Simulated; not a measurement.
# CdS (Greenockite): the effect of functional

CdS (Greenockite):

```
CELL_PARAMETERS angstrom
4.15000 0.00000 0.00000
-2.07500 3.59401 0.00000
0.00000 0.00000 6.73700
ATOMIC_POSITIONS crystal
Cd 0.66667 0.33333 0.50000
Cd 0.33333 0.66667 0.00000
S 0.66667 0.33333 0.87500
S 0.33333 0.66667 0.37500
```

Alike in all runs:

| Property | Result |
| --- | --- |
| Program | unnamed code |
| Task | band structure |
| Potentials or basis | all-electron LAPW, scalar-relativistic |
| Cutoff | 227 eV |
| Basis error allowed | 0.002 eV/atom |
| k mesh | 7 × 7 × 4 |
| Occupations | fermi-dirac, width 0.05 eV |
| Spin | no spin polarisation |

Question: One run gave: gap on the mesh 1.06 eV; pressure -1.0 GPa; largest force 0.07 eV/Å. Which functional did it use?
A. r2SCAN
B. LDA
C. PBEsol

Answer: C.

```tsv
functional	gap on the mesh (eV)	pressure (GPa)	largest force (eV/Å)
LDA	0.91	-3.1	0.06
PBEsol	1.06	-1.0	0.07
r2SCAN	1.66	0.7	0.07
```

A k mesh can miss the band edges.

Not every run made on this cell is shown here.

Wall time of the runs with 4 atoms in the input: LDA band structure, 17 s; PBEsol band structure, 17 s; r2SCAN band structure, 18 s. They ran on 2 threads of Intel Xeon at 2.6 GHz (Ice Lake). This isn't a like-for-like benchmark. The hosts were shared, and the program was a development build.
